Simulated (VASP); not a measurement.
**HfS: single point with r2SCAN**

The system is HfS.

```
Hf S
1.0
     3.38520    0.00000    0.00000
    -1.69260    2.93167    0.00000
     0.00000    0.00000    3.42924
Hf S
1 1
Cartesian
  0.0000 0.0000 0.0000
  1.6926 0.9772 1.7146
```

The cell comes from a database or a generator and needn't be the stable form of this composition.

* Program: VASP 6.6.1
* Task: single point
* Functional: r2SCAN
* Potentials or basis: VASP PAW PBE potentials, release 64 (Hf_pv, S)
* Cutoff: 520 eV
* k mesh: 6 × 6 × 6
* Occupations: gaussian, width 0.1 eV
* Spin: no spin polarisation

```json
{
 "Pressure": "-0.1 GPa",
 "Band gap on the k mesh": "none (metal or under the smearing width)"
}
```

Stress tensor (GPa, compression positive):
```
-0.05  0.00  0.00
 0.00 -0.05  0.00
 0.00  0.00 -0.15
```

Levels at points of the mesh, in eV from the Fermi level:
| k point | band 5 | band 6 | band 7 | band 8 | band 9 | band 10 | band 11 | band 12 |
| --- | --- | --- | --- | --- | --- | --- | --- | --- |
| (0.00, 0.00, 0.00) | -4.48 | -4.48 | -4.33 | -3.36 | 1.78 | 2.64 | 2.64 | 2.95 |
| (0.50, 0.00, 0.00) | -8.69 | -5.55 | -4.23 | -2.75 | 1.55 | 3.62 | 3.63 | 4.21 |
| (0.00, 0.00, 0.50) | -9.43 | -4.02 | -4.02 | -0.11 | -0.11 | 2.10 | 2.10 | 2.11 |
| (0.50, 0.00, 0.50) | -7.44 | -7.15 | -5.63 | -1.44 | 2.78 | 4.03 | 4.09 | 5.42 |

It took 50 s on 1 thread of Intel(R) Xeon(R) Platinum 8559C (Emerald Rapids) (shared host), peak memory 0.16 GiB.

Caveat: the PAW data sets were made with another functional, which shifts forces and pressure a little. The run has no spin-orbit coupling, so splittings on Hf are missing.
